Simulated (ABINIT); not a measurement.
# ZrSe2 (P-3m1) in ABINIT: notebook

One crystal, ZrSe2, is run at these levels: PBE; tasks: band structure.

All numbers are computed with ABINIT 10.8.3 (patched build); they aren't measurements. Logs are shortened: lines on timing, memory, paths and dates and some standing lists are left out, and cuts for length are marked. The log counts tension as positive stress, the text compression.

**Measured values to compare with.**

“Stress-Tuned Optical Transitions in Layered 1T-MX2 (M= Hf, Zr, Sn; X= S, Se) Crystals”, 2022, arxiv:2210.12074 quotes, for a bulk crystal of ZrSe2: band gap 1.2 eV (indirect).

The runs below are set against these values where they give the same quantity.

## Step 1: The crystal as given

The structure is trigonal, space group P-3m1 (No. 164). The conventional cell has a = 3.798 Å, b = 3.798 Å, c = 6.192 Å, α = 90.00°, β = 90.00°, γ = 120.00°. Around Zr (site symmetry -3m) lie 6 Se at 2.68 Å. Se (site symmetry 3m) has 3 Zr at 2.68 Å as nearest neighbours.

## Step 2: Band structure, PBE

The input, run.abi:

```
ndtset 2

pp_dirpath "./"
pseudos "Zr.upf, Se.upf"

acell 3.798 3.798 6.192 Angstrom
rprim
     1.0000000000     0.0000000000     0.0000000000
    -0.5000000000     0.8660254038     0.0000000000
     0.0000000000     0.0000000000     1.0000000000
ntypat 2
znucl 40 34
natom 3
typat 1 2 2
xred
     0.0000000000     0.0000000000     0.0000000000
     0.6666666667     0.3333333333     0.7500000000
     0.3333333333     0.6666666667     0.2500000000

ecut 43.0

ixc 11

occopt 3
tsmear 0.05 eV

nstep 100

iomode 3
prtwf 0
prteig 0
prtebands 0
enunit 1
prtden1 1

kptopt1 1
ngkpt1 6 6 4
nshiftk1 1
shiftk1 0.0 0.0 0.0
nband1 27
tolvrs1 1.0e-10

iscf2 -2
getden2 1
nband2 33
nbdbuf2 4
tolwfr2 1.0e-11
kptopt2 -7
ndivsm2 5
prteig2 1
prtvol2 -3
kptbounds2
     0.0000000000     0.0000000000     0.0000000000
     0.5000000000     0.0000000000     0.0000000000
     0.3333333333     0.3333333333     0.0000000000
     0.0000000000     0.0000000000     0.0000000000
     0.0000000000     0.0000000000     0.5000000000
     0.5000000000     0.0000000000     0.5000000000
     0.3333333333     0.3333333333     0.5000000000
     0.0000000000     0.0000000000     0.5000000000
```

Potentials or basis: PseudoDojo NC SR PBE v0.4.1 standard.

The run is started by

```console
abinit run.abi > log 2>&1
```

run.abo:

```text
.Version 10.8.3 of ABINIT
 DATASET    1 : space group P-3 m 1 (#164); Bravais hP (primitive hexag.)
================================================================================
 Values of the parameters that define the memory need for DATASET  1.
     intxc =       0    ionmov =       0      iscf =       7    lmnmax =       6
     lnmax =       6     mgfft =      72  mpssoang =       3    mqgrid =    3455
     natom =       3  nloc_mem =       1    nspden =       1   nspinor =       1
    nsppol =       1      nsym =      12    n1xccc =    2501    ntypat =       2
    occopt =       3   xclevel =       2
       mpw =        7052          nfft =      145800          nkpt =          24
================================================================================
================================================================================

 DATASET    2 : space group P-3 m 1 (#164); Bravais hP (primitive hexag.)
================================================================================
 Values of the parameters that define the memory need for DATASET  2.
     intxc =       0    ionmov =       0      iscf =      -2    lmnmax =       6
     lnmax =       6     mgfft =      72  mpssoang =       3    mqgrid =    3455
     natom =       3  nloc_mem =       1    nspden =       1   nspinor =       1
    nsppol =       1      nsym =      12    n1xccc =    2501    ntypat =       2
    occopt =       3   xclevel =       2
       mpw =        7078          nfft =      145800          nkpt =          56
================================================================================
================================================================================

--------------------------------------------------------------------------------
------------- Echo of variables that govern the present computation ------------
--------------------------------------------------------------------------------
 -outvars: echo values of preprocessed input variables --------
            acell      7.1771798262E+00  7.1771798262E+00  1.1701184172E+01 Bohr
              amu      9.12240000E+01  7.89600000E+01
             ecut      4.30000000E+01 Hartree
           enunit           1
           getden1          0
           getden2          1
             iscf1          7
             iscf2         -2
              ixc          11
           jdtset        1    2
           kptopt1          1
           kptopt2         -7
         kptrlatt        6    0    0      0    6    0      0    0    4
          kptrlen1     4.30630790E+01
          kptrlen2     3.00000000E+01
            natom           3
            nband1         27
            nband2         33
           nbdbuf1          0
           nbdbuf2          4
           ndtset           2
           ndivsm1          0
           ndivsm2          5
            ngfft          45      45      72
             nkpt1         24
             nkpt2         56
            nstep         100
             nsym          12
           ntypat           2
           occopt           3
        prtebands           0
           prteig1          0
           prteig2          1
           prtvol1          0
           prtvol2         -3
            prtwf           0
            rprim      1.0000000000E+00  0.0000000000E+00  0.0000000000E+00
                      -5.0000000000E-01  8.6602540380E-01  0.0000000000E+00
                       0.0000000000E+00  0.0000000000E+00  1.0000000000E+00
           shiftk1     0.00000000E+00  0.00000000E+00  0.00000000E+00
           shiftk2     5.00000000E-01  5.00000000E-01  5.00000000E-01
          spgroup         164
           tolvrs1     1.00000000E-10
           tolvrs2     0.00000000E+00
           tolwfr1     0.00000000E+00
           tolwfr2     1.00000000E-11
           tsmear      1.83746611E-03 Hartree
            typat      1  2  2
           xangst      0.0000000000E+00  0.0000000000E+00  0.0000000000E+00
                       1.8990000000E+00  1.0963881612E+00  4.6440000000E+00
                       3.8049734892E-17  2.1927763224E+00  1.5480000000E+00
            xcart      0.0000000000E+00  0.0000000000E+00  0.0000000000E+00
                       3.5885899131E+00  2.0718733524E+00  8.7758881287E+00
                       7.1903578110E-17  4.1437467048E+00  2.9252960429E+00
             xred      0.0000000000E+00  0.0000000000E+00  0.0000000000E+00
                       6.6666666667E-01  3.3333333333E-01  7.5000000000E-01
                       3.3333333333E-01  6.6666666667E-01  2.5000000000E-01
            znucl       40.00000   34.00000
[... 192 lines left out ...]
  GGA: Perdew-Burke-Ernzerhof functional - ixc=11
  J.P.Perdew, K.Burke, M.Ernzerhof, PRL 77, 3865 (1996)

 Real(R)+Recip(G) space primitive vectors, cartesian coordinates (Bohr,Bohr^-1):
 R(1)=  7.1771798  0.0000000  0.0000000  G(1)=  0.1393305  0.0804425  0.0000000
 R(2)= -3.5885899  6.2156201  0.0000000  G(2)=  0.0000000  0.1608850  0.0000000
 R(3)=  0.0000000  0.0000000 11.7011842  G(3)=  0.0000000  0.0000000  0.0854614
 Unit cell volume ucvol=  5.2199711E+02 bohr^3
 Angles (23,13,12)=  9.00000000E+01  9.00000000E+01  1.20000000E+02 degrees

 getcut: wavevector=  0.0000  0.0000  0.0000  ngfft=  45  45  72
         ecut(hartree)=     43.000   => boxcut(ratio)=   2.07682
--------------------------------------------------------------------------------

================================================================================
 Non-SCF case, kpt    1 (  0.00000  0.00000  0.00000), residuals and eigenvalues=
  3.30E-12  2.52E-12  7.44E-12  7.58E-12  1.97E-12  5.58E-12  1.92E-12  2.41E-12
  6.25E-12  9.53E-12  5.38E-12  4.08E-12  6.32E-12  3.02E-12  4.51E-12  5.12E-12
  3.80E-12  6.87E-12  4.62E-12  3.29E-12  4.53E-12  8.06E-12  5.77E-12  5.41E-12
  3.21E-12  8.59E-12  5.71E-12  6.90E-12  4.30E-12  1.58E-10  2.68E-09  5.44E-07
  4.88E-06
 -1.6340E+00 -1.5408E+00 -1.5408E+00 -1.5408E+00 -1.5408E+00 -1.5405E+00
 -1.5405E+00 -1.5405E+00 -1.5405E+00 -1.5404E+00 -1.5404E+00 -8.2744E-01
 -8.2326E-01 -8.2326E-01 -3.0072E-01 -2.5455E-01  1.3394E-02  8.4561E-02
  8.4561E-02  1.8307E-01  1.8307E-01  1.8522E-01  2.2327E-01  2.2327E-01
  2.4291E-01  3.4408E-01  3.4408E-01  3.5928E-01  3.7114E-01  5.1480E-01
  5.1480E-01  6.0143E-01  6.1434E-01
 Non-SCF case, kpt    2 (  0.05556  0.00000  0.00000), residuals and eigenvalues=
  9.61E-12  1.76E-12  1.40E-12  2.04E-12  5.77E-12  8.32E-12  5.28E-12  2.83E-12
[... 644 lines left out ...]
  2.6072E-01  3.4897E-01  3.5691E-01  3.9724E-01  4.3524E-01  5.0597E-01
  5.1586E-01  5.2551E-01  5.8755E-01
 Non-SCF case, kpt   56 (  0.00000  0.00000  0.50000), residuals and eigenvalues=
  3.81E-12  5.13E-12  9.64E-12  5.65E-12  2.88E-12  5.28E-12  3.58E-12  6.92E-12
  7.43E-12  2.42E-12  1.56E-12  4.21E-12  3.42E-12  7.32E-12  8.06E-12  6.34E-12
  9.89E-12  8.67E-12  5.88E-12  7.50E-12  9.07E-12  5.63E-12  8.56E-12  4.37E-12
  6.20E-12  4.66E-12  9.01E-12  6.93E-12  8.31E-12  4.91E-10  1.83E-08  4.24E-08
  1.46E-04
 -1.6340E+00 -1.5409E+00 -1.5409E+00 -1.5408E+00 -1.5408E+00 -1.5405E+00
 -1.5405E+00 -1.5405E+00 -1.5405E+00 -1.5404E+00 -1.5404E+00 -8.2745E-01
 -8.2326E-01 -8.2326E-01 -2.9114E-01 -2.6817E-01  5.4135E-02  8.6266E-02
  8.6266E-02  1.0954E-01  1.7702E-01  1.7702E-01  2.2227E-01  2.2227E-01
  2.5701E-01  3.5847E-01  3.5847E-01  3.8722E-01  4.3238E-01  5.0467E-01
  5.2069E-01  5.2069E-01  5.8599E-01

--- !ResultsGS
iteration_state: {dtset: 2, }
comment   : Summary of ground state results
lattice_vectors:
- [  7.1771798,   0.0000000,   0.0000000, ]
- [ -3.5885899,   6.2156201,   0.0000000, ]
- [  0.0000000,   0.0000000,  11.7011842, ]
lattice_lengths: [   7.17718,    7.17718,   11.70118, ]
lattice_angles: [ 90.000,  90.000, 120.000, ] # degrees, (23, 13, 12)
lattice_volume:   5.2199711E+02
convergence: {deltae:  0.000E+00, res2:  0.000E+00, residm:  9.995E-12, diffor:  0.000E+00, }
etotal    :  -2.93240747E+02
entropy   :   0.00000000E+00
fermie    :   1.91357340E-01
cartesian_stress_tensor: null
pressure_GPa: null
xred      :
- [  0.0000E+00,   0.0000E+00,   0.0000E+00, Zr]
- [  6.6667E-01,   3.3333E-01,   7.5000E-01, Se]
- [  3.3333E-01,   6.6667E-01,   2.5000E-01, Se]
cartesian_forces: null
force_length_stats: {min: null, max: null, mean: null, }
...

 Integrated electronic density in atomic spheres:
 ------------------------------------------------
 Atom  Sphere_radius  Integrated_density
    1        2.00000          8.30988678
    2        2.00000         13.27761940
    3        2.00000         13.27761940
================================================================================

 ----iterations are completed or convergence reached----

 Mean square residual over all n,k,spin=   53.677E-13; max=  99.954E-13
 reduced coordinates (array xred) for    3 atoms
       0.000000000000      0.000000000000      0.000000000000
       0.666666666667      0.333333333333      0.750000000000
       0.333333333333      0.666666666667      0.250000000000

 cartesian coordinates (angstrom) at end:
    1      0.00000000000000     0.00000000000000     0.00000000000000
    2      1.89900000000000     1.09638816121080     4.64400000000000
    3      0.00000000000000     2.19277632242160     1.54800000000000
 length scales=  7.177179826198  7.177179826198 11.701184171621 bohr
              =  3.798000000000  3.798000000000  6.192000000000 angstroms
 Eigenvalues (   eV  ) for nkpt=  56  k points:
 kpt#   1, nband= 33, wtk=  1.00000, kpt=  0.0000  0.0000  0.0000 (reduced coord)
 -44.46288  -41.92865  -41.92865  -41.92860  -41.92860  -41.91908  -41.91908  -41.91875
 -41.91875  -41.91599  -41.91578  -22.51579  -22.40197  -22.40197   -8.18302   -6.92678
   0.36447    2.30103    2.30103    4.98150    4.98150    5.04013    6.07553    6.07553
   6.60986    9.36288    9.36288    9.77657   10.09926   14.00831   14.00831   16.36576
  16.71710
 kpt#   2, nband= 33, wtk=  1.00000, kpt=  0.0556  0.0000  0.0000 (reduced coord)
 -44.46259  -41.92867  -41.92863  -41.92857  -41.92854  -41.91908  -41.91907  -41.91875
 -41.91874  -41.91598  -41.91577  -22.51446  -22.40763  -22.40317   -8.15472   -6.93004
   0.40698    2.25466    2.31810    4.68018    4.84412    5.04575    6.14368    6.21825
   6.66070    9.16723    9.34870    9.96281   10.43745   13.93114   14.13522   16.33555
  16.60290
 kpt#   3, nband= 33, wtk=  1.00000, kpt=  0.1111  0.0000  0.0000 (reduced coord)
 -44.46177  -41.92868  -41.92863  -41.92850  -41.92830  -41.91908  -41.91905  -41.91875
 -41.91871  -41.91595  -41.91575  -22.51064  -22.42388  -22.40662   -8.07214   -6.93940
   0.53207    2.13784    2.36564    4.04462    4.56296    5.01938    6.15670    6.50987
   6.81088    8.95776    9.32643   10.45173   11.07355   13.76773   14.49671   15.96928
[... 305 lines left out ...]
   7.34800    9.07565    9.58461   11.31877   12.06337   13.75474   13.76308   14.73137
  15.85714
 kpt#  55, nband= 33, wtk=  1.00000, kpt=  0.0303  0.0303  0.5000 (reduced coord)
 -44.46262  -41.92884  -41.92877  -41.92841  -41.92839  -41.91909  -41.91908  -41.91874
 -41.91873  -41.91590  -41.91586  -22.51491  -22.40701  -22.40305   -7.89821   -7.29471
   1.50028    2.16160    2.36103    3.17925    4.57298    4.70285    6.12915    6.15120
   7.09461    9.49589    9.71201   10.80938   11.84340   13.76810   14.03731   14.29974
  15.98795
 kpt#  56, nband= 33, wtk=  1.00000, kpt=  0.0000  0.0000  0.5000 (reduced coord)
 -44.46288  -41.92885  -41.92885  -41.92840  -41.92840  -41.91909  -41.91909  -41.91874
 -41.91874  -41.91591  -41.91587  -22.51610  -22.40196  -22.40196   -7.92238   -7.29726
   1.47309    2.34742    2.34742    2.98076    4.81690    4.81690    6.04829    6.04829
   6.99373    9.75434    9.75434   10.53666   11.76576   13.73291   14.16870   14.16870
  15.94572

== END DATASET(S) ==============================================================
================================================================================

 -outvars: echo values of variables after computation  --------
            acell      7.1771798262E+00  7.1771798262E+00  1.1701184172E+01 Bohr
           etotal1    -2.9324074749E+02
            fcart1    -1.0004468936E-28 -5.1984745497E-28 -0.0000000000E+00
                       5.0022344679E-28  1.9061073349E-27 -5.4063723555E-03
                      -4.0017875743E-28 -1.3862598799E-27  5.4063723555E-03
            rprim      1.0000000000E+00  0.0000000000E+00  0.0000000000E+00
                      -5.0000000000E-01  8.6602540380E-01  0.0000000000E+00
                       0.0000000000E+00  0.0000000000E+00  1.0000000000E+00
           strten1    -5.3268828123E-05 -5.3268828573E-05 -1.0187956033E-04
                       0.0000000000E+00  0.0000000000E+00  0.0000000000E+00
           xangst      0.0000000000E+00  0.0000000000E+00  0.0000000000E+00
                       1.8990000000E+00  1.0963881612E+00  4.6440000000E+00
                       3.8049734892E-17  2.1927763224E+00  1.5480000000E+00
             xred      0.0000000000E+00  0.0000000000E+00  0.0000000000E+00
                       6.6666666667E-01  3.3333333333E-01  7.5000000000E-01
                       3.3333333333E-01  6.6666666667E-01  2.5000000000E-01
 Calculation completed.
```

It took 8 min on 1 thread of Arm Neoverse V2, shared host; peak memory 0.28 GiB.

Results:

```yaml
Free_energy: -7979.4872 eV
Pressure: 2.0 GPa
Largest_force: 0.278 eV/Å
Band_gap_on_the_k_mesh: 0.36 eV, indirect (least direct gap 1.04 eV)
Band_gap_along_the_path: 0.36 eV, indirect (least direct gap 1.04 eV)
Valence_electrons_inside_the_program's_atomic_spheres: Zr 8.31; Se 13.28
```

Forces in eV/Å, atoms in the order of the input:
```
Zr   0.000  0.000  0.000
Se   0.000  0.000 -0.278
Se   0.000  0.000  0.278
```

Levels at the corners of the path, in eV from the valence-band top:
| point | band 18 | band 19 | band 20 | band 21 | band 22 | band 23 | band 24 | band 25 | band 26 | band 27 |
| --- | --- | --- | --- | --- | --- | --- | --- | --- | --- | --- |
| Γ | -2.74 | -2.74 | -0.06 | -0.06 | -0.01 | 1.03 | 1.03 | 1.56 | 4.32 | 4.32 |
| M | -2.95 | -2.68 | -2.52 | -2.14 | -1.37 | 0.56 | 2.49 | 2.83 | 4.83 | 5.04 |
| K | -3.56 | -3.56 | -2.32 | -2.32 | -1.76 | 1.67 | 2.58 | 2.58 | 4.06 | 4.06 |
| Γ | -2.74 | -2.74 | -0.06 | -0.06 | -0.01 | 1.03 | 1.03 | 1.56 | 4.32 | 4.32 |
| A | -2.70 | -2.70 | -2.06 | -0.23 | -0.23 | 1.00 | 1.00 | 1.95 | 4.71 | 4.71 |
| L | -3.60 | -2.69 | -2.53 | -1.07 | -0.99 | 0.36 | 2.49 | 2.81 | 4.47 | 5.00 |
| H | -3.73 | -3.37 | -2.37 | -2.01 | -2.01 | 1.74 | 2.19 | 2.19 | 4.85 | 4.85 |
| A | -2.70 | -2.70 | -2.06 | -0.23 | -0.23 | 1.00 | 1.00 | 1.95 | 4.71 | 4.71 |

Caveat: this functional lacks dispersion, which binds the layers, so the pressure and a relaxed spacing across them are unreliable.

## Step 3: Band structure, PBE

run.abi is that of step 2.

Potentials or basis: PseudoDojo NC SR PBE v0.5 standard.

The run is started by

```console
abinit run.abi > log 2>&1
```

Run time: 8.1 min. Hardware: 1 thread of Arm Neoverse V2, shared host; peak memory 0.27 GiB.

It converged, with:

```
Free energy                                           : -7979.4872 eV
Pressure                                              : 2.0 GPa
Largest force                                         : 0.278 eV/Å
Band gap on the k mesh                                : 0.36 eV, indirect (least direct gap 1.04 eV)
Band gap along the path                               : 0.36 eV, indirect (least direct gap 1.04 eV)
Valence electrons inside the program's atomic spheres : Zr 8.31; Se 13.28
```

Forces on the atoms (eV/Å):
```
Zr   0.000  0.000  0.000
Se   0.000  0.000 -0.278
Se   0.000  0.000  0.278
```

Stress tensor (GPa, compression positive):
```
1.57 0.00 0.00
0.00 1.57 0.00
0.00 0.00 3.00
```

Levels at the corners of the path, in eV from the valence-band top:
```
point  band 19  band 20  band 21  band 22  band 23  band 24  band 25  band 26
    Γ    -2.74    -0.06    -0.06    -0.01     1.03     1.03     1.56     4.32
    M    -2.68    -2.52    -2.14    -1.37     0.56     2.49     2.83     4.83
    K    -3.56    -2.32    -2.32    -1.76     1.67     2.58     2.58     4.06
    Γ    -2.74    -0.06    -0.06    -0.01     1.03     1.03     1.56     4.32
    A    -2.70    -2.06    -0.23    -0.23     1.00     1.00     1.95     4.71
    L    -2.69    -2.53    -1.07    -0.99     0.36     2.49     2.81     4.47
    H    -3.37    -2.37    -2.01    -2.01     1.74     2.19     2.19     4.85
    A    -2.70    -2.06    -0.23    -0.23     1.00     1.00     1.95     4.71
```

Caveat: this functional lacks dispersion, which binds the layers, so the pressure and a relaxed spacing across them are unreliable.

## Step 4: Band structure, PBE

Edit run.abi of step 3 so:

```diff
@@ -3,3 +3,3 @@
 pp_dirpath "./"
-pseudos "Zr.upf, Se.upf"
+pseudos "Zr_ONCV_PBE-1.2.upf, Se_ONCV_PBE-1.2.upf"
 
@@ -19,3 +19,3 @@
 
-ecut 43.0
+ecut 26.0
 
@@ -39,3 +39,3 @@
 shiftk1 0.0 0.0 0.0
-nband1 27
+nband1 16
 tolvrs1 1.0e-10
@@ -44,3 +44,3 @@
 getden2 1
-nband2 33
+nband2 22
 nbdbuf2 4
```

Potentials or basis: SG15 NC PBE v1.2.

The run is started by

```console
abinit run.abi > log 2>&1
```

Wall time 100 s (1 thread of Arm Neoverse V2, shared host); peak memory 0.13 GiB.

It converged, with:

- Free energy: -1809.4276 eV
- Pressure: 2.1 GPa
- Largest force: 0.294 eV/Å
- Band gap on the k mesh: 0.36 eV, indirect (least direct gap 1.03 eV)
- Band gap along the path: 0.35 eV, indirect (least direct gap 1.03 eV)
- Valence electrons inside the program's atomic spheres: Zr 8.30; Se 3.33

Forces in eV/Å, atoms in the order of the input:
```
Zr   0.000  0.000  0.000
Se   0.000  0.000 -0.294
Se   0.000  0.000  0.294
```

Stress tensor (GPa, compression positive):
```
1.55 0.00 0.00
0.00 1.55 0.00
0.00 0.00 3.08
```

Levels at the corners of the path, in eV from the valence-band top:
| point | band 8 | band 9 | band 10 | band 11 | band 12 | band 13 | band 14 | band 15 | band 16 | band 17 |
| --- | --- | --- | --- | --- | --- | --- | --- | --- | --- | --- |
| Γ | -2.74 | -2.74 | -0.06 | -0.06 | -0.01 | 1.03 | 1.03 | 1.56 | 4.32 | 4.32 |
| M | -2.95 | -2.69 | -2.52 | -2.14 | -1.37 | 0.55 | 2.49 | 2.83 | 4.83 | 5.04 |
| K | -3.56 | -3.56 | -2.33 | -2.33 | -1.76 | 1.67 | 2.58 | 2.58 | 4.06 | 4.06 |
| Γ | -2.74 | -2.74 | -0.06 | -0.06 | -0.01 | 1.03 | 1.03 | 1.56 | 4.32 | 4.32 |
| A | -2.69 | -2.69 | -2.06 | -0.22 | -0.22 | 1.00 | 1.00 | 1.94 | 4.71 | 4.71 |
| L | -3.60 | -2.69 | -2.54 | -1.06 | -0.99 | 0.35 | 2.49 | 2.82 | 4.47 | 4.99 |
| H | -3.73 | -3.37 | -2.37 | -2.02 | -2.02 | 1.74 | 2.19 | 2.19 | 4.85 | 4.85 |
| A | -2.69 | -2.69 | -2.06 | -0.22 | -0.22 | 1.00 | 1.00 | 1.94 | 4.71 | 4.71 |

Caveat: this functional lacks dispersion, which binds the layers, so the pressure and a relaxed spacing across them are unreliable.

[end of part 1 of 3]
